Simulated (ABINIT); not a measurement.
The system is TaSe2.

```
Ta Se
1.0
     3.50985    0.00000    0.00000
    -1.75492    3.03962    0.00000
     0.00000    0.00000    6.59960
Ta Se
1 2
Direct
  0.00000 0.00000 0.00000
  0.33333 0.66667 0.24661
  0.66667 0.33333 0.75339
```

The cell is a database's computed one.

Program: ABINIT 10.8.3 (patched build). Alike in all runs: potentials or basis JTH PAW PBE v2.0; no spin polarisation; cell as given; cutoff (eV) 517; smearing fermi-dirac 0.05 eV.

Order these runs on this cell by their pressure, lowest first.
A. level PBE; k mesh 12 × 12 × 5
B. level RPBE; k mesh 9 × 9 × 4
C. level PBEsol; k mesh 7 × 7 × 3
D. level rPW86PBE; k mesh 9 × 9 × 4

C (-2.6 GPa), A (1.3 GPa), B (3.5 GPa), D (5.8 GPa).

Caveats: the PAW data sets were made with another functional, which shifts forces and pressure a little (some runs); this functional lacks dispersion, which binds the layers, so the pressure and a relaxed spacing across them are unreliable (some runs).

Wall time of the runs with 3 atoms in the input: PBEsol single point, 41 s; PBE single point, 1.8 min; RPBE band structure, 1.9 min; rPW86PBE band structure, 2 min. They ran on one thread of Intel Xeon at 2.7 GHz. Each time covers all that its run computed. The hosts were shared with other jobs, which can slow a run.
